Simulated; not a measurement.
**GdBi under changes of volume**

One of the cells (32.589 Å³/atom); the others are scaled copies at fixed shape and fractional positions:

```
Bi Gd
1.0
     0.00000    3.19415    3.19415
     3.19415    0.00000    3.19415
     3.19415    3.19415    0.00000
Bi Gd
1 1
Direct
  0.50000 0.50000 0.50000
  0.00000 0.00000 0.00000
```

The cell is a database's computed one.

* Program: an electronic-structure code
* Functional: PBEsol
* Potentials or basis: built-in PAW earlier set
* Cutoff: 640 eV (not typed: the program's choice for these potentials)
* k mesh: 7 × 7 × 7
* Occupations: fermi-dirac, width 0.05 eV
* Spin: collinear spin, ferromagnetic start
* Starting moments: [0.0, 7.0] μB

```tsv
volume (Å³/atom)	energy over the lowest point (meV/atom)	pressure (GPa)
30.633	?	?
31.285	0.00	-0.1
31.937	2.71	-1.2
32.589	9.59	-2.1
33.240	20.22	-3.0
33.892	34.18	-3.8
34.544	51.10	-4.4
```

Question: What does the run at 30.633 Å³/atom give?

Answer: Energy over the lowest point 1.95 meV/atom; pressure 1.1 GPa.

Worked out: A Birch-Murnaghan fit of order 3 (a polynomial in V^(-2/3)) to the other rows has its minimum at 31.23 Å³/atom, just outside them, with B0 = V·E''(V) = 56 GPa and B' = 4.6. It gives 2.02 meV/atom at 30.633 Å³/atom, against the run's 1.95, and -dE/dV = 1.1 GPa, against 1.1.

Energies are extrapolated to zero smearing.

Caveats: without U or exact exchange the f levels are misplaced, which can close gaps and shift moments and volumes; the PAW data sets come from PBE, with cores solved anew for the run's functional, which leaves a small shift of forces and pressure.

Cost: 7 timed runs behind this (PBEsol single point; inputs of 2 atoms) took 6.9 to 9.1 s of wall time each (median 8.4 s), on 2 threads of Arm Neoverse V1. Launch command: `dft run input.yaml --threads 2 --pin off --max-ram 5632MiB --backend cpu --events-out ev --progress --plain --runs-dir out`. The hosts were shared, and the program was a development build.
